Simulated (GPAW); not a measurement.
# CrN (P-6m2) in GPAW: equation of state with r2SCAN

Aim: the equation of state of CrN with r2SCAN.

Program: GPAW 26.7.0. These are calculated values, not measurements. Logs are shortened: lines on timing, memory, paths and dates and some standing lists are left out, and cuts for length are marked. The log counts tension as positive stress, the text compression.

## 1. Starting point

The structure is hexagonal, space group P-6m2 (No. 187). The conventional cell has a = 2.672 Å, b = 2.672 Å, c = 2.579 Å, α = 90.00°, β = 90.00°, γ = 120.00°. Cr (site symmetry -6m2) has 6 N at 2.01 Å as nearest neighbours. N (site symmetry -6m2) has 6 Cr at 2.01 Å as nearest neighbours.

The cell comes from a database or a generator and needn't be the stable form of this composition.

## 2. Equation of state, r2SCAN, collinear spin, ferromagnetic start

The input, run.py:

```python
from ase import Atoms
from ase.eos import EquationOfState
from ase.io import Trajectory
from ase.units import GPa
from ase.parallel import parprint
from gpaw import GPAW, PW

atoms = Atoms(['Cr', 'N'],
              cell=[[2.6717856673, 0.0, 0.0],
                    [-1.3358928337, 2.3138342614, 0.0],
                    [0.0, 0.0, 2.57894308]],
              scaled_positions=[[0.6666666667, 0.3333333333, 0.5],
                                [0.3333333333, 0.6666666667, 0.0]],
              pbc=True)
atoms.set_initial_magnetic_moments([3.0, 0.0])

traj = Trajectory('eos.traj', 'w')
volumes, energies = [], []
for x in [0.94, 0.96, 0.98, 1.0, 1.02, 1.04, 1.06]:
    a = atoms.copy()
    a.set_cell(atoms.cell * x**(1 / 3), scale_atoms=True)
    calc = GPAW(mode=PW(800),
                xc='MGGA_X_R2SCAN+MGGA_C_R2SCAN',
                kpts={'size': (9, 9, 8), 'gamma': True},
                occupations={'name': 'fermi-dirac', 'width': 0.05},
                nbands=15,
                convergence={'density': 1e-05, 'energy': 1e-05},
                maxiter=150,
                txt=f'eos-{x:.2f}.txt')
    a.calc = calc
    energies.append(a.get_potential_energy(force_consistent=True))
    volumes.append(a.get_volume())
    p = -a.get_stress()[:3].mean() / GPa
    calc.write(f'eos-{x:.2f}.gpw')
    traj.write(a)
    parprint(f'{x:.2f} {volumes[-1]:10.4f} A^3 {energies[-1]:14.6f} eV {p:9.3f} GPa', flush=True)

v0, e0, B = EquationOfState(volumes, energies, eos='birchmurnaghan').fit()
parprint(f'V0 = {v0:.4f} A^3, E0 = {e0:.6f} eV, B0 = {B / GPa:.2f} GPa')
```

Potentials or basis: GPAW PAW data sets (gpaw-data 1.2.1), pw.

Started as:

```console
$ OMP_NUM_THREADS=1 mpirun -n 4 gpaw python run.py
```

The log of the run:

```text
__  _  _
 | _ |_)|_||  |
 |__||  | ||/\| - 26.7.0

Input parameters:
  mode=PW(ecut=800.0),
  convergence={'density': 1e-05, 'energy': 1e-05},
  kpts=MonkhorstPack(size=(9, 9, 8), gamma=True),
  maxiter=150,
  nbands=15,
  occupations=Occupations(name='fermi-dirac', width=0.05),
  xc=XC(name='MGGA_X_R2SCAN+MGGA_C_R2SCAN')

Diagonalizing LCAO Hamiltonian
Converting LCAO to pw mode

          Cr
        N

Atoms  # Å, Bohr magnetons
|   | symbol |         x |        y |        z |    initial magnetic moments |
|---|--------|-----------|----------|----------|-----------------------------|
| 0 |     Cr |  1.317838 | 0.760854 | 1.272044 | ( 0.0000,  0.0000,  3.0000) |
| 1 |      N | -0.000000 | 1.521708 | 0.000000 | ( 0.0000,  0.0000,  0.0000) |

Unit cell  # Å
| periodic |         x |        y |        z |  lengths |     angles |
|----------|-----------|----------|----------|----------|------------|
|      yes |  2.635676 | 0.000000 | 0.000000 | 2.635676 |  90.000000 |
|      yes | -1.317838 | 2.282562 | 0.000000 | 2.635676 |  90.000000 |
|      yes |  0.000000 | 0.000000 | 2.544088 | 2.544088 | 120.000000 |

Number of symmetries: 12
Symmetry operations  # r_c * U_cc + t_c -> r_c
|    | kind |            matrix            |
|----|------|------------------------------|
|  0 |  σ   |  1, 1, 0,  0,-1, 0,  0, 0, 1 |
|  1 |  C2  |  1, 1, 0,  0,-1, 0,  0, 0,-1 |
|  2 |  E   |  1, 0, 0,  0, 1, 0,  0, 0, 1 |
|  3 |  σ   |  1, 0, 0,  0, 1, 0,  0, 0,-1 |
|  4 |  C3  |  0, 1, 0, -1,-1, 0,  0, 0, 1 |
|  5 |  S3  |  0, 1, 0, -1,-1, 0,  0, 0,-1 |
|  6 |  σ   |  0,-1, 0, -1, 0, 0,  0, 0, 1 |
|  7 |  C2  |  0,-1, 0, -1, 0, 0,  0, 0,-1 |
|  8 |  σ   | -1, 0, 0,  1, 1, 0,  0, 0, 1 |
|  9 |  C2  | -1, 0, 0,  1, 1, 0,  0, 0,-1 |
| 10 |  C3  | -1,-1, 0,  1, 0, 0,  0, 0, 1 |
| 11 |  S3  | -1,-1, 0,  1, 0, 0,  0, 0,-1 |

BZ-sampling:
  Number of BZ points: 648
  Number of IBZ points: 60

  Monkhorst-Pack size: [9, 9, 8]
  Monkhorst-Pack shift: [0.0, 0.0, 0.0625]

K-points  # in reciprocal-cell coordinates
|     |                                coordinates |     weight |
|-----|--------------------------------------------|------------|
|   0 | (  0.00000000,   0.00000000,   0.00000000) | 0.00154321 |
|   1 | (  0.00000000,   0.00000000,   0.12500000) | 0.00308642 |
|   2 | (  0.00000000,   0.00000000,   0.25000000) | 0.00308642 |
|   3 | (  0.00000000,   0.00000000,   0.37500000) | 0.00308642 |
|   4 | (  0.00000000,   0.00000000,   0.50000000) | 0.00154321 |
|   5 | (  0.11111111,   0.00000000,   0.00000000) | 0.00925926 |
|   6 | (  0.11111111,   0.00000000,   0.12500000) | 0.01851852 |
|   7 | (  0.11111111,   0.00000000,   0.25000000) | 0.01851852 |
|   8 | (  0.11111111,   0.00000000,   0.37500000) | 0.01851852 |
|   9 | (  0.11111111,   0.00000000,   0.50000000) | 0.00925926 |
| ... |                                            |            |
|  59 | (  0.44444444,   0.44444444,   0.50000000) | 0.00925926 |

Plane wave coefficients: 810
Cutoff: 800.0 eV

Spin-components: 2 (collinear spins)
Bands:           15
Projectors:      11
Spin-degeneracy: 1
Datatype:        complex128

Parallelization:
  kpt:    4
  domain: 1
  band:   1

Density:
  Valence electrons: 11.0
  Components: 2
  Grid points: [18 18 18]
  Charge: 0.0  # |e|

Potential:
  Grid points: [18 18 18]

species:
  Cr:
    name:    Chromium
    Z:       24.0
    valence: 6
    core:    18
    charge:  0.0  # [|e|]
    compensation charges:
      type: gauss
      rc: 0.35  # [Å]
      lmax: 2
    cutoffs:
      filter: 2.14  # [Å]
      core: 3.04  # [Å]
    projectors
    | kind |    occ | energy [eV] | rcut [Å] |
    |------|--------|-------------|----------|
    |   4s |  1.000 |      -4.007 |    1.164 |
    |   4p |  0.000 |      -0.989 |    1.217 |
    |   3d |  5.000 |      -2.913 |    1.111 |
    |    s |        |      23.205 |    1.164 |
    |    p |        |      26.223 |    1.217 |
    |    d |        |      24.299 |    1.111 |

    Using partial waves for Cr as LCAO basis

  N:
    name:    Nitrogen
    Z:       7.0
    valence: 5
    core:    2
    charge:  0.0  # [|e|]
    compensation charges:
      type: gauss
      rc: 0.18  # [Å]
      lmax: 2
    cutoffs:
      filter: 1.11  # [Å]
      core: 0.96  # [Å]
    projectors
    | kind |    occ | energy [eV] | rcut [Å] |
    |------|--------|-------------|----------|
    |   2s |  2.000 |     -18.583 |    0.603 |
    |   2p |  3.000 |      -7.089 |    0.529 |
    |    s |        |       8.629 |    0.603 |
    |    p |        |      20.123 |    0.529 |
    |    d |        |       0.000 |    0.577 |

    Using partial waves for N as LCAO basis

Reference energy: -30064.098954  # eV

eigensolver:
  PPCG
  Converge bands: occupied
  niter=2

density mixing:
  MSR1-Mixer
  Pratt-step length: 0.05
  Maximum mixing coefficient: 0.75
  Old densities: 10
  SVD Regularization: 0.005
  Good broyden scale: 1.0
  Trust region scale: 1.0
  Backstep threshold: 4.0
  History deletion threshold: 6.0
  Fourier metric: weight=20.0, sigma=0.015

occupation numbers:
  Fermi-Dirac:
    width: 0.0500  # eV

poisson solver:
  ecut: 6400.0  # eV

xc functional:
  name: MGGA_X_R2SCAN+MGGA_C_R2SCAN with 2 nearest neighbor stencil

convergence criteria:
- Maximum integral of absolute [dens]ity change: 1e-05 electrons / valence electron
- Maximum [total energy] change in last 3 cyles: 1e-05 eV / valence electron
- Maximum integral of absolute [eigenst]ate change: 4e-08 eV^2 / valence electron
maximum number of iterations: 150

SCF iterations
|iter     | |      energy | eigst |  dens |  magmom |
|---------|-|-------------|-------|-------|---------|
|iter:   1| |  -25.759936 | +0.24 |       |  +2.9877|
|iter:   2| |  -23.778237 | -1.07 | -0.50 |  +2.8939|
|iter:   3| |  -23.914608 | -1.20 | -0.55 |  +2.2412|
|iter:   4| |  -24.209270 | -2.16 | -0.83 |  +1.6729|
|iter:   5| |  -24.407577 | -2.02 | -1.06 |  +0.9018|
|iter:   6| |  -24.436192 | -2.58 | -1.56 |  +0.4785|
|iter:   7| |  -24.447167 | -3.02 | -1.70 |  +0.5279|
|iter:   8| |  -24.448088 | -3.82 | -2.26 |  +0.4914|
|iter:   9| |  -24.448755 | -4.14 | -2.57 |  +0.4714|
|iter:  10| |  -24.449114 | -4.44 | -2.82 |  +0.4413|
|iter:  11| |  -24.449253 | -4.88 | -3.13 |  +0.4230|
|iter:  12| |  -24.449271 | -5.67 | -3.63 |  +0.4185|
|iter:  13| |  -24.449271c| -6.64 | -4.11 |  +0.4169|
|iter:  14| |  -24.449272c| -7.75c| -4.68 |  +0.4169|
|iter:  15| |  -24.449272c| -7.56c| -4.90 |  +0.4172|
|iter:  16| |  -24.449272c| -7.86c| -5.25c|  +0.4174|

Converged in 16 steps
Energy contributions relative to reference atoms: (reference = -30064.098954)

Energy contributions:
  Kinetic:          -1.679602
  Coulomb:          -3.071895
  Zero:              0.362618
  External:          0.000000
  Xc:              -20.055711
  Entropy:          -0.009364
  Spinorbit:         0.000000
  ----------------------------
  Free energy:     -24.453954
  Extrapolated:    -24.449272

dipole moment: (1.527657, -0.881976, -6.321052)  # |e|*Ang

Total magnetic moment: (0.000000, 0.000000, 0.417449)

Local magnetic moments
|        x |        y |         z |
|----------|----------|-----------|
| 0.000000 | 0.000000 |  0.482206 |  # Cr   0
| 0.000000 | 0.000000 | -0.037249 |  # N    1

Fermi level: 14.057
Eigenvalues  # (at kpt = [0.000, 0.000, 0.000])
| band index |      eig [eV] | occ [0-1] |      eig [eV] | occ [0-1] |
|------------|---------------|-----------|---------------|-----------|
|          0 |        -6.122 |     1.000 |        -6.216 |     1.000 |
|          1 |         8.850 |     1.000 |         9.026 |     1.000 |
|          2 |         8.850 |     1.000 |         9.026 |     1.000 |
|          3 |         9.499 |     1.000 |         9.715 |     1.000 |
|          4 |        11.280 |     1.000 |        11.160 |     1.000 |
|          5 |        13.894 |     0.963 |        14.767 |     0.000 |
|          6 |        13.894 |     0.963 |        14.767 |     0.000 |
|          7 |        16.471 |     0.000 |        16.732 |     0.000 |
|          8 |        16.471 |     0.000 |        16.733 |     0.000 |
|          9 |        20.896 |     0.000 |        20.858 |     0.000 |
|         10 |        21.739 |     0.000 |        22.287 |     0.000 |
|         11 |        22.005 |     0.000 |        22.563 |     0.000 |
|         12 |        22.005 |     0.000 |        22.563 |     0.000 |
|         13 |        29.790 |     0.000 |        30.199 |     0.000 |
|         14 |        30.860 |     0.000 |        30.963 |     0.000 |

No gap
No difference between direct/indirect transitions

Stress tensor  # eV/Ang^3
|         x |         y |         z |
|-----------|-----------|-----------|
| -0.112881 | -0.000000 |  0.000000 |
| -0.000000 | -0.112881 |  0.000000 |
|  0.000000 |  0.000000 | -0.130661 |

# Writing to eos-0.96.gpw (mode='')
```

Run time: 5.4 min. Hardware: 4 MPI ranks of Arm Neoverse V1, shared host; peak memory 0.51 GiB.

What came out:

* Equilibrium volume: 8.05 Å³/atom (rough: see the caveat)
* Bulk modulus at fixed shape and positions: 361 GPa (rough)

Energy against volume, from the lowest point:
```csv
volume (Å³/atom),energy (meV/atom)
7.493,48.02
7.653,23.12
7.812,7.50
7.972,0.00
8.131,0.11
8.290,7.00
8.450,19.91
```

Caveat: the cell was scaled at fixed shape and fractional positions, which overstates the stiffness of a crystal with free parameters, most of all of layers and chains; the PAW data sets were made with another functional, which shifts forces and pressure a little.
